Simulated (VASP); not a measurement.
Zr:

```
CELL_PARAMETERS angstrom
-1.81000 1.81000 1.81000
1.81000 -1.81000 1.81000
1.81000 1.81000 -1.81000
ATOMIC_POSITIONS crystal
Zr 0.00000 0.00000 0.00000
```

This isn't the form of Zr at room conditions, which is hcp.

Program: VASP 6.6.1. Alike in all runs: task band structure; potentials or basis VASP PAW PBE potentials, release 64 (Zr_sv); no spin polarisation; cell as given; k mesh 10 × 10 × 10; cutoff (eV) 520; smearing fermi-dirac 0.05 eV.

Order these runs on this cell by their pressure, lowest first.
A. level revPBE
B. level LAK
C. level AM05

C (-6.7 GPa), A (-1.8 GPa), B (3.3 GPa).

Caveats: the PAW data sets were made with another functional, which shifts forces and pressure a little.

Run times: 3 timed runs behind this took 8.3 to 36 s of wall time each, on one MPI rank of Intel Xeon 6975P-C (Granite Rapids) or Intel Xeon Platinum 8488C (Sapphire Rapids). The hosts were shared with other jobs.
